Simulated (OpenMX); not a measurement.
Runs of OpenMX 3.8.5 on LuP. It takes space group Fm-3m (No. 225, cubic). The conventional cell has a = 5.524 Å, b = 5.524 Å, c = 5.524 Å, α = 90.00°, β = 90.00°, γ = 90.00°. Around Lu (site symmetry m-3m) lie 6 P at 2.76 Å. Around P (site symmetry m-3m) lie 6 Lu at 2.76 Å. The cell comes from a database or a generator and needn't be the stable form of this composition.

| task | level | potentials or basis | spin | cell | k mesh | SCF threshold | max SCF cycles | grid points, held for all volumes | mesh quality | gap on the mesh (eV) | pressure (GPa) | moment (μB) |
| --- | --- | --- | --- | --- | --- | --- | --- | --- | --- | --- | --- | --- |
| single point | PBE | OpenMX 2013 PBE set, Lu8.0-s3p2d2f1, P7.0-s2p2d1f1, grid cutoff 300 Ry | off | atoms moved at random, drawn with an rms of 0.05 Å | 9 × 9 × 9 | 1e-08 Ha | 100 | - | not flagged | none | 2.8 | - |
| atomic charges | LDA | OpenMX 2013 LDA set, Lu8.0-s3p3d2f1, P7.0-s3p2d2f1, grid cutoff 300 Ry | collinear, ferromagnetic start | as given | 9 × 9 × 9 | 1e-08 Ha | 100 | - | not flagged | none | -5.6 | 0.00 |
| atomic charges | PBE | OpenMX 2013 PBE set, Lu8.0-s3p3d2f1, P7.0-s3p2d2f1, grid cutoff 300 Ry | non-collinear, ferromagnetic start, SOC | as given | 5 × 5 × 5 | 1e-07 Ha | 100 | - | coarse | none | - | 0.00 |
| single point | PBE | OpenMX 2013 PBE set, Lu8.0-s3p2d2f1, P7.0-s2p2d1f1, grid cutoff 300 Ry | off | as given | 9 × 9 × 9 | 1e-08 Ha | 100 | - | not flagged | none | (a) | - |

Alike in all rows: smearing fermi-dirac 0.05 eV.

Q: Estimate the missing entries.

A: (a) 2.5.

Caveats: some runs use coarse meshes; the real-space grid is coarse for these elements, which adds noise of up to some 20 meV/atom to energies and shifts forces, pressures and volumes; the basis of atomic orbitals isn't converged, which shifts pressures, moduli and gaps; spin-orbit coupling is left out, which moves the levels of the heavy elements (some runs); total energies with and without spin-orbit coupling shouldn't be compared in this program (some runs).

A k mesh can miss the band edges, and rows without SOC leave out spin-orbit coupling on Lu.

A gap of «none» marks a metal or a gap under the smearing width.

Run times: 4 timed runs behind this (inputs of 2 atoms) took 1.9 to 8.2 min of wall time each, on one thread of Arm Neoverse V1. Launch command of the longest: `openmx LuP.dat -nt 1 > LuP.std`. The hosts were shared with other jobs.
